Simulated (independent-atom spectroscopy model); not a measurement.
Simulated survey. Each area is atoms × Dirac-Hartree-Slater cross section × dipole angular factor (unpolarised light) × TPP-2M mean free path, with flat transmission and tabulated elemental binding energies, so there are no chemical shifts. The TPP-2M gap parameter is set to 0, which shortens the paths if the solid is an insulator. At this photon energy non-dipole terms are ignored and TPP-2M is extrapolated. Listed are full shells bound by more than 14 eV, with kinetic energy above 150 eV and area above 1 % of the strongest (a doublet is listed only if both partners pass the cuts on binding and kinetic energy, and then whole if its stronger partner passes 1 %); Auger lines and the 2s levels of N, O and F are left out, and shallow levels are bands in real solids. Conditions: photon energy 9251.7 eV, 90° between source and analyser; density 2.754 g/cm³.

Q: Which composition gives this spectrum?

```
binding energy (eV)  relative intensity
               83.6                 2.8
              137.1                 1.9
              200.0                 1.0
              202.0                0.54
              270.0                 9.0
              378.6                 4.6
              484.9                 1.9
              493.2                 1.4
              714.6                 9.4
              756.5                 5.4
              884.7                 8.5
             2822.0               100.0
             3608.4                45.2
             3929.0                40.3
             4156.0                22.5
             4465.0                26.4
```

In this model the signal per atom, relative to the largest, is 1.00 for the peak at 3929.0, 0.413 for the peak at 2822.0, 0.560 for the peak at 3608.4.

A. K₂SnCl₆
B. K₃Sn₂Cl₈
C. KSn₂Cl₅
D. K₂SnCl₁₂

A: A. Assignments: 83.6 Sn 4p, 137.1 Sn 4s, 200.0 Cl 2p3/2, 202.0 Cl 2p1/2, 270.0 Cl 2s, 378.6 K 2s, 484.9 Sn 3d5/2, 493.2 Sn 3d3/2, 714.6 Sn 3p3/2, 756.5 Sn 3p1/2, 884.7 Sn 3s, 2822.0 Cl 1s, 3608.4 K 1s, 3929.0 Sn 2p3/2, 4156.0 Sn 2p1/2, 4465.0 Sn 2s. Intensity over signal per atom gives Sn 40.3/1.00 ≈ 40, Cl 100.0/0.413 ≈ 240, K 45.2/0.560 ≈ 81, in the ratio 1 : 6 : 2.
